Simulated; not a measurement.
**Varying the input for Li₂O**

All trials start from this input:

```yaml
crystal:
  lattice:
    - [0.0, 2.3268543819, 2.3268543819]
    - [2.3268543819, 0.0, 2.3268543819]
    - [2.3268543819, 2.3268543819, 0.0]
  atoms:
    - { symbol: Li, position: [0.75, 0.75, 0.75] }
    - { symbol: Li, position: [0.25, 0.25, 0.25] }
    - { symbol: O, position: [0.0, 0.0, 0.0] }
basis:
  ecutwfc: 420
kpoints:
  mp_grid: { grid: [6, 6, 6] }
hamiltonian:
  xc: pbe
scf:
  occupations: { method: gaussian, width: 0.1 }
output:
  forces: true
  stress: true
  eigenvalues: true
```

Command:

```bash
dft run input.yaml --threads 1 --pin off --max-ram 1331MiB --backend cpu --events-out ev --progress --plain --runs-dir out
```

The run converges in 6 SCF iterations on 16 irreducible k-points: pressure -1.37 GPa, gap on the sampled k-points 4.95 eV.

These settings were drawn at random to show what each does; none of the numbers is a converged property of the crystal. Each trial's input is given as a difference from the reference's; energies are extrapolated to zero smearing where there is one, and pressure is positive in compression.

**Question.** Trial 1:

```diff
 kpoints:
-  mp_grid: { grid: [6, 6, 6] }
+  mp_grid: { grid: [4, 4, 4], shift: [0, 0, 0.5] }
 hamiltonian:
+  dispersion: d3bj
```

How does this run end?

**Answer.** The run converges in 6 SCF iterations on 10 irreducible k-points: pressure -6.44 GPa, largest force 0.004 eV/Å, gap on the sampled k-points 5.59 eV. It warns that the mesh lowers the symmetry.

**Question.** Trial 2:

```diff
 crystal:
   lattice:
-    - [0.0, 2.3268543819, 2.3268543819]
-    - [2.3268543819, 0.0, 2.3268543819]
-    - [2.3268543819, 2.3268543819, 0.0]
+    - [0.0, 2.4378210277, 2.4378210277]
+    - [2.4378210277, 0.0, 2.4378210277]
+    - [2.4378210277, 2.4378210277, 0.0]
 hamiltonian:
+  dispersion: mbd
 scf:
+  max_iter: 89
```

How does this run end?

**Answer.** The program refuses the input:

```text
Error: YAML parse error: error: line 16 column 15: hamiltonian.dispersion: `mbd` is not `none`, `rvv10`, `d3bj`, `d3bjatm`, `d4` or a map `{method: …, s8: …, a1: …, a2_bohr: …}` (numbers without units, a2 in bohr) or `{method: …, functional: …}`
```

Next try, with these keys changed back:

```diff
 hamiltonian:
-  dispersion: mbd
```

The run converges in 6 SCF iterations on 16 irreducible k-points: energy 45.3 meV per atom above the reference, pressure -9.24 GPa, gap on the sampled k-points 4.17 eV.

**Question.** Trial 3:

```diff
 basis:
-  ecutwfc: 420
+  ecutwfc: 300
 hamiltonian:
-  xc: pbe
+  xc: lda
 scf:
-  occupations: { method: gaussian, width: 0.1 }
+  occupations: { method: fermi_dirac, width: "0.005 Ry" }
```

What does the program give?

**Answer.** The run converges in 6 SCF iterations on 16 irreducible k-points: pressure -7.92 GPa, gap on the sampled k-points 4.78 eV. It warns that the cutoff lies under the recommended one, 420 eV for these potentials.

**Question.** Trial 4 (volume scaled):

```diff
 crystal:
   lattice:
-    - [0.0, 2.3268543819, 2.3268543819]
-    - [2.3268543819, 0.0, 2.3268543819]
-    - [2.3268543819, 2.3268543819, 0.0]
+    - [0.0, 2.5264218102, 2.5264218102]
+    - [2.5264218102, 0.0, 2.5264218102]
+    - [2.5264218102, 2.5264218102, 0.0]
 kpoints:
+  band_path: { path: [VBM, CBM], npoints: 5 }
 output:
-  forces: true
-  stress: true
+  forces: false
+  stress: false
```

How does this run end?

**Answer.** The run converges in 6 SCF iterations on 16 irreducible k-points: energy 121 meV per atom above the reference, gap on the sampled k-points 3.53 eV.

**Question.** Trial 5:

```diff
 basis:
-  ecutwfc: 420
+  ecutwfc: 60
+  ecutrho_ratio: 6
 kpoints:
-  mp_grid: { grid: [6, 6, 6] }
+  mp_grid: { grid: [2, 2, 2] }
 hamiltonian:
-  xc: pbe
+  xc: blyp
 scf:
+  mixing: { beta: 0.29, ndim: 20, preconditioner: ldos }
+  max_iter: 80
+  convergence: { dr2_threshold: "1e-10 eV" }
+magnetization:
+  spin_polarized: true
+  initial_magnetization: 16
```

What happens?

**Answer.** The run converges in 13 SCF iterations on 3 irreducible k-points: pressure -190 GPa (unreliable at so low a cutoff), gap on the sampled k-points 3.34 eV, cell moment 0.00 μB. It warns that the cutoff lies under the recommended one, 420 eV for these potentials; that the starting moments were lost.

**Question.** Trial 6:

```diff
 crystal:
+  symmetry: { detect: true }
 kpoints:
-  mp_grid: { grid: [6, 6, 6] }
+  mp_grid: { grid: [1, 1, 1] }
 hamiltonian:
-  xc: pbe
+  xc: rpbe
 scf:
-  occupations: { method: gaussian, width: 0.1 }
+  occupations: { method: fermi_dirac, width: "600 K" }
+  mixing: { beta: 0.18, ndim: 3 }
+  initial_density: { chi_scale: 0, normalization: atom }
+  max_iter: 52
```

How does this run end?

**Answer.** The run converges in 9 SCF iterations on 1 irreducible k-point: pressure 45.02 GPa, gap on the sampled k-points 3.64 eV.

**Question.** Trial 7:

```diff
 basis:
-  ecutwfc: 420
+  ecutwfc: 670
 kpoints:
-  mp_grid: { grid: [6, 6, 6] }
+  mp_grid: { kspacing: 1.5 }
 scf:
+  mixing: { algorithm: msr1 }
+  max_iter: 57
 output:
+  optics: { e_range: [0, 10], sigma: 0.2 }
+  efg: {}
```

What does the program give?

**Answer.** The run converges in 7 SCF iterations on 3 irreducible k-points: energy 127 meV per atom above the reference, pressure 0.92 GPa, gap on the sampled k-points 4.77 eV.

**Question.** Trial 8:

```diff
-basis:
-  ecutwfc: 420
+basis: {}
 kpoints:
-  mp_grid: { grid: [6, 6, 6] }
+  mp_grid: { grid: [4, 4, 4], shift: [0, 0, 0.5] }
 scf:
-  occupations: { method: gaussian, width: 0.1 }
+  occupations: { method: tetrahedron_uncorrected }
```

What happens?

**Answer.** The run converges in 6 SCF iterations on 10 irreducible k-points: energy 0.06 meV per atom below the reference, pressure -1.37 GPa, largest force 0.004 eV/Å, gap on the sampled k-points 5.59 eV. It warns that the printed bands weren't solved further after the SCF; that the mesh lowers the symmetry.

Wall time of the runs with 3 atoms in the input, where recorded: RPBE single point, 1.3 s; LDA single point, 1.3 s; PBE+D3(BJ) single point, 1.4 s; BLYP single point, 1.5 s; PBE single point (5 runs), 1.4 to 8.3 s each. They ran on one thread (processor not recorded). The times give a sense of scale, and aren't a controlled comparison. The program was a development build.
